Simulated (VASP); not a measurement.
Wanted: the native input for a VASP 6.6.1 run.

- Task: single point
- Functional: PBE
- Potentials or basis: VASP PAW PBE potentials, release 64 (Zr_sv, H)
- Cutoff: 520 eV
- k mesh: 16 × 16 × 16
- Occupations: gaussian, width 0.1 eV
- Spin: no spin polarisation
- Dipole correction: no
- Further INCAR settings: ALGO = Normal; EDIFF = 1e-07; NBANDS = 14

The structure of ZrH2 lies in POSCAR:

```
ZrH2
1.0
    0.0000000000      2.4040408477      2.4040408477
    2.4040408477      0.0000000000      2.4040408477
    2.4040408477      2.4040408477      0.0000000000
Zr H
1 2
Direct
    0.0000000000      0.0000000000      0.0000000000
    0.7500000000      0.7500000000      0.7500000000
    0.2500000000      0.2500000000      0.2500000000
```

The cell is a database's computed one.

The input as run:

INCAR

```
  ALGO = Normal
  EDIFF = 1E-7
  ENCUT = 520
  GGA = PE
  ISIF = 2
  ISMEAR = 0
  LASPH = T
  LCHARG = F
  LREAL = F
  LWAVE = F
  NBANDS = 14
  NELM = 80
  PREC = Accurate
  SIGMA = 0.1
```

KPOINTS

```
k-points
0
Gamma
  16 16 16
```

Potentials or basis: VASP PAW PBE potentials, release 64 (Zr_sv, H).

The run is started by

```sh
$ cat potpaw_PBE.64/Zr_sv/POTCAR potpaw_PBE.64/H/POTCAR > POTCAR
$ mpirun -np 1 vasp_std > vasp.out
```

Results of the run:

| Property | Result |
| --- | --- |
| Pressure | 0.0 GPa |
| Band gap on the k mesh | none (metal or under the smearing width) |

It took 57 s on 1 thread of AMD EPYC 7R43 64-Core Processor (Zen 3), with other jobs on the host, peak memory 0.16 GiB.
